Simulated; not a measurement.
**MgS: from supercell energies to defect levels (Pb on the Mg site)**

Computed with DFT PBE, scalar-relativistic, plane waves, PAW. (420 eV cutoff, 2×2×2 k-mesh, shifted by half a step, Gaussian smearing of 0.01 eV, collinear spin in charge +1 alone)

Host crystal, relaxed:

```yaml
crystal:
  lattice:
    - [0.00000, 2.61488, 2.61488]
    - [2.61488, 0.00000, 2.61488]
    - [2.61488, 2.61488, 0.00000]
  atoms:
    - { symbol: Mg, position: [0.00000, 0.00000, 0.00000] }
    - { symbol: S, position: [0.50000, 0.50000, 0.50000] }
```

The Pb on the Mg site was set at (0.000, 0.000, 0.000) of the host cell, in a supercell of 32 sites (572 Å³), relaxed at fixed cell in each charge q. The host's Kohn–Sham gap is 2.76 eV and its static dielectric constant 16.4 (mean). For each charge: the supercell's free energy over the neutral one with q electrons exchanged at the valence band top, F(q) − F(0) + qE_v; the image-charge term; and the term that aligns the potential far from the defect with the host's.

Spin-orbit coupling is left out, which matters for the bands and energies of heavy elements.

```json
{"q": "+2", "F(q) − F(0) + qE_v (eV)": "-1.680", "image charge (eV)": "0.613", "alignment (eV)": "0.701"}
{"q": "+1", "F(q) − F(0) + qE_v (eV)": "-0.851", "image charge (eV)": "0.153", "alignment (eV)": "0.427"}
{"q": "0", "F(q) − F(0) + qE_v (eV)": "0.000", "image charge (eV)": "0.000", "alignment (eV)": "0.000"}
```

Add the terms and find the levels between neighbouring charges, ε(q/q′) = [A(q′) − A(q)]/(q − q′), with and without the two corrections.

A(q): -0.366 eV for +2, -0.271 eV for +1, 0.000 eV for 0.
```csv
level,corrected (eV over E_v),uncorrected (eV)
(+2/+1),0.09,0.83
(+1/0),0.27,0.85
```

As a check, a point charge in a simple cubic cell of this volume has q²αe²/(2εL) = 0.150 q² eV (e² = 14.40 eV Å, α = 2.837, L = 8.30 Å); the shape of the real cell can change it somewhat. The term grows as q², so it pushes donor levels down and acceptor levels up. The program doubts the alignment for q = +2, +1, so levels beside it are uncertain by about that term.

Which of these charges is lowest with the Fermi level at the valence band top, at mid-gap and at the conduction band bottom?

The line A(q) + qE_F that lies lowest gives the charge: +2 at E_F = 0.00 eV, 0 at E_F = 1.38 eV, 0 at E_F = 2.76 eV. In charge +1 the cell has partly filled levels, from a carrier spread over the host's bands, a defect level that the small cell broadens into a band, or a degenerate defect level that the symmetric start can't split, so the levels beside it are doubtful. Charges beyond those computed could lie lower near the band edges.

The neutral defect forms at 2.91 eV with atoms taken from and returned to the elements. What are the formation energies at those three Fermi levels, and what share of sites would hold the defect at 1200 K with E_F at mid-gap, if the host still stood at that temperature?

E_f = E_f(0) + A(q) + qE_F = 2.54, 2.91, 2.91 eV. In the dilute limit the share is exp(−E_f/k_BT) = exp(−2.910/0.1034) = 6.0×10⁻¹³, leaving out degeneracy and vibrational entropy. Both elements stand at their elemental potentials, a limit that the host or competing compounds often put out of reach. The small cell and the narrow Kohn–Sham gap leave errors of tenths of an eV or more, which change the share by orders of magnitude.

Timing: 7 of the runs behind this needed 3.5 to 25 s of wall time each (median 7.4 s), on 1 to 10 threads of Arm Neoverse V1 or Intel Xeon Platinum 8259CL (Skylake/Cascade Lake), where recorded. Among them: PBE single point, 6.3 s on 4 threads; PBE relaxation (3 runs), 7.4 to 13 s each on 4 threads. Launch command of the longest: `dft run input.yaml --threads 10 --pin off --max-ram 40960MiB --backend cpu --events-out ev --progress --plain --runs-dir out`. Each time covers all that its run computed. Some machines were shared with other jobs. The program was a development build.
